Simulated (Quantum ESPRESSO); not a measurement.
HfS3 under changes of volume

One of the cells (20.993 Å³/atom); the others are scaled copies at fixed shape and fractional positions:

```
Hf S
1.0
     5.13401    0.00000    0.00000
     0.00000    3.59888    0.00000
    -1.20588    0.00000    9.08945
Hf S
2 6
Direct
  0.71442 0.25000 0.34864
  0.28558 0.75000 0.65136
  0.47284 0.75000 0.17805
  0.52716 0.25000 0.82195
  0.76230 0.75000 0.55190
  0.23770 0.25000 0.44810
  0.12427 0.25000 0.82182
  0.87573 0.75000 0.17818
```

The cell is a database's computed one.

* Program: Quantum ESPRESSO 7.5
* Functional: LDA
* Potentials or basis: GBRV 1.5 LDA
* Cutoff: 612 eV
* Density cutoff: 4898 eV
* k mesh: 5 × 7 × 3
* Occupations: fermi-dirac, width 0.05 eV
* Spin: no spin polarisation

```csv
volume (Å³/atom),energy over the lowest point (meV/atom),pressure (GPa),gap on the mesh (eV)
19.733,3.17,2.3,0.83
20.153,0.00,-0.1,0.88
20.573,2.77,-2.2,0.92
20.993,?,?,?
21.413,23.72,-5.9,0.99
21.833,40.87,-7.4,1.02
22.252,61.89,-8.8,1.05
```

Problem. What does the run at 20.993 Å³/atom give?

Solution. Energy over the lowest point 10.85 meV/atom; pressure -4.1 GPa; gap on the mesh 0.96 eV.

Worked out: A Birch-Murnaghan fit of order 3 (a polynomial in V^(-2/3)) to the other rows has its minimum at 20.16 Å³/atom with B0 = V·E''(V) = 108 GPa and B' = 4.1 at fixed shape and positions, which overstates the stiffness. It gives 10.84 meV/atom at 20.993 Å³/atom, against the run's 10.85, and -dE/dV = -4.0 GPa, against -4.1. A straight line through the other rows of the gap, of slope 1.8 eV per unit of ln V, gives 0.95 eV, against the run's 0.96.

Energies are extrapolated to zero smearing.

Caveats: spin-orbit coupling is left out, which moves the levels of the heavy elements; an odd mesh through Γ misses points on the zone boundary, where band edges often lie.

Cost: 7 timed runs behind this (LDA single point; inputs of 8 atoms) needed 2.2 to 2.4 min of wall time each (median 2.2 min), on 2 MPI ranks of Arm Neoverse V2. Launch command: `OMP_NUM_THREADS=1 mpirun -n 2 pw.x -nk 2 -in pw.in > pw.out`. The hosts were shared with other jobs.
